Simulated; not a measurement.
## Strain and the gap of YOF (P4/nmm)

YOF (P4/nmm) from a database of computed structures, relaxed with r2SCAN in a plane-wave code. It is tetragonal, P4/nmm (No. 129); conventional cell a = 3.833 Å, c = 5.450 Å, 13.35 Å³ an atom. Y is surrounded by 4 O at 2.24 Å and 4 F at 2.48 Å; O is surrounded by 4 Y at 2.24 Å; F is surrounded by 4 Y at 2.48 Å.

The axes x, y and z are those of this cell:
```
CELL_PARAMETERS angstrom
3.83313 0.00000 0.00000
0.00000 3.83313 0.00000
0.00000 0.00000 5.45014
ATOMIC_POSITIONS crystal
Y 0.50000 0.00000 0.71133
Y 0.00000 0.50000 0.28867
O 0.00000 0.00000 0.50000
O 0.50000 0.50000 0.50000
F 0.50000 0.50000 0.00000
F 0.00000 0.00000 0.00000
```

Unstrained: The PBE gap is indirect, 5.115 eV (k = (0.245, 0.245, -1/2) to Γ), below the direct gap of 5.358 eV at Γ. r2SCAN gives an indirect gap of 5.591 eV, from k = (0.245, 0.245, -1/2) to Γ; the least direct gap is 5.836 eV at Γ. The HSE06 gap is indirect, 6.638 eV (k = (0.245, 0.245, -1/2) to Γ), below the direct gap of 6.887 eV at Γ. Meshes: PBE 6×6×6, r2SCAN 6×6×6, HSE06 4×4×4. Strains are changes of length per length. After each strain the atoms were relaxed again with r2SCAN within the symmetry that the strain leaves, so tilts or polar shifts that break it weren't tested; points keep the names that they have in the unstrained zone. Calculated for a static, non-magnetic cell.

Changes of the least gap in eV (an overlap counts as a negative gap):
```json
{"strain": "epitaxial -2.08 % in the xy plane, free normal strain +1.11 %", "volume change (%)": "-3.1", "space group": "P4/nmm", "PBE": "+0.108", "r2SCAN": "+0.063", "HSE06": "–", "energy rise, r2SCAN (meV/atom)": "12.2"}
{"strain": "biaxial -0.52 % in x and y, z held", "volume change (%)": "-1.0", "space group": "P4/nmm", "PBE": "+0.045", "r2SCAN": "+0.046", "HSE06": "+0.047", "energy rise, r2SCAN (meV/atom)": "0.8"}
{"strain": "uniaxial -4.86 % along x", "volume change (%)": "-4.9", "space group": "Pmmn", "PBE": "+0.203", "r2SCAN": "+0.164", "HSE06": "+0.240", "energy rise, r2SCAN (meV/atom)": "23.1"}
```

Epitaxial -2.08 % in the xy plane, free normal strain +1.11 %. r2SCAN: the gap goes from 5.591 to 5.654 eV (+0.063 eV); the edges go from (0.245, 0.245, -1/2) → Γ to (0.245, 0.245, -1/2) → M. Stress change with r2SCAN, compression positive: xx +7.17, yy +7.17, zz -0.02 GPa.

Biaxial -0.52 % in x and y, z held. HSE06: the gap goes from 6.638 to 6.685 eV (+0.047 eV). Stress change with r2SCAN, compression positive: xx +1.89, yy +1.89, zz +0.69 GPa.

Uniaxial -4.86 % along x, other directions held. HSE06: the gap goes from 6.638 to 6.878 eV (+0.240 eV); the edges go from (0.245, 0.245, -1/2) → Γ to (0.240, 0.232, -1/2) → Γ. Stress change with r2SCAN, compression positive: xx +11.92, yy +7.70, zz +4.15 GPa.

Where an edge lies off the special points, it is a point of the mesh or the k point where a search put PBE's edge or least direct gap, reused for the other functionals, whose own edges may lie a little apart.

Coordinates of k points refer to the reciprocal vectors of the primitive cell of the runs.

The meshes of the hybrids are coarse, so their gaps aren't converged to the digits shown.

Wall times with 6 atoms in the input: PBE single point (4 runs), 1.6 to 2.4 s each; r2SCAN single point (4 runs), 3.5 to 5.7 s each; HSE06 single point (3 runs), 34 to 39 s each. They ran on 4 threads of Arm Neoverse V2. Launch command: `dft run input.yaml --threads 4 --pin off --max-ram 4608MiB --backend cpu --events-out ev --progress --plain --runs-dir out`. This isn't a like-for-like benchmark. The hosts were shared, and the program was a development build.
